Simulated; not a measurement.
The calculation used DFT PBE, scalar-relativistic, plane waves, PAW. All cells share a 420 eV cutoff and Γ-centred k meshes spaced at most about 0.3 Å⁻¹ (about 0.25 or finer for metals, 2π included). No spin polarisation.

Each guess is relaxed in cell and atoms at zero pressure, on a coarse mesh first where it starts far from rest and then on a converged one. The steps can't lower the symmetry of the start, but it can rise. Energies are static (0 K, no zero-point motion).

Two unrelaxed guesses for CaP3:

A.

Space group P4_2/mmc (No. 131). a = 3.422 Å, b = 3.422 Å, c = 8.658 Å, α = 90.00°, β = 90.00°, γ = 90.00°
| atom | site | symmetry | x | y | z |
| --- | --- | --- | --- | --- | --- |
| Ca | 2c | mmm. | 0.0000 | 0.5000 | 0.0000 |
| P | 4i | 2mm. | 0.0000 | 0.5000 | 0.3814 |
| P | 2e | -4m2 | 0.0000 | 0.0000 | 0.7500 |

B.

Space group Fm-3m (No. 225). a = 6.855 Å, b = 6.855 Å, c = 6.855 Å, α = 90.00°, β = 90.00°, γ = 90.00°
| atom | site | symmetry | x | y | z |
| --- | --- | --- | --- | --- | --- |
| Ca | 4a | m-3m | 0.0000 | 0.0000 | 0.0000 |
| P | 8c | -43m | 0.2500 | 0.7500 | 0.7500 |
| P | 4b | m-3m | 0.5000 | 0.0000 | 0.0000 |

Task: Where do they end, and which end is lower?

Result: A ends lower, by 0.47 eV/atom. A: P4_2/mmc at 12.7 Å³/atom → P4_2/mmc at 19.8 Å³/atom; B: Fm-3m at 20.1 Å³/atom → Fm-3m (BiF3 (D0_3) type) at 18.8 Å³/atom. Counting P atoms around Ca (those within 1.25 times the shortest such distance or 1.15 times the sum of covalent radii; a plus sign parts nearer from farther groups), the end of A has Ca 8+4 and the end of B has Ca 8+6. The end of A holds P–P nets (shortest 2.32 Å); in the end of B the shortest P–P distance is 2.90 Å. End of A. Conventional cell: a = 3.540 Å, c = 12.646 Å. Ca has 8 P at 3.00 Å, 4 Ca at 3.54 Å and 4 P at 3.62 Å; around P on a site of symmetry 2mm lie 2 P at 2.32 Å and 4 Ca at 3.00 Å; P on a site of symmetry -4m2 is surrounded by 4 P at 2.32 Å, 4 P at 3.54 Å and 4 Ca at 3.62 Å. End of B. Conventional cell: a = 6.695 Å. Around Ca lie 8 P at 2.90 Å and 6 P at 3.35 Å; P on a site of symmetry -43m has 4 Ca at 2.90 Å, 4 P at 2.90 Å and 6 P at 3.35 Å; around P on a site of symmetry m-3m lie 8 P at 2.90 Å and 6 Ca at 3.35 Å.

Ends held by symmetry can be saddle points. Neither end is the lowest form computed: that has space group P-1 (No. 2), is reached from a Materials Project cell and lies 0.35 eV/atom below the better end. In Fm-3m an odd number of electrons in the primitive cell allows no gap without spin; a larger cell or a magnetic state could open one. Some structure types and database cells were kept out of the candidates from the start, so a known form may be missing.
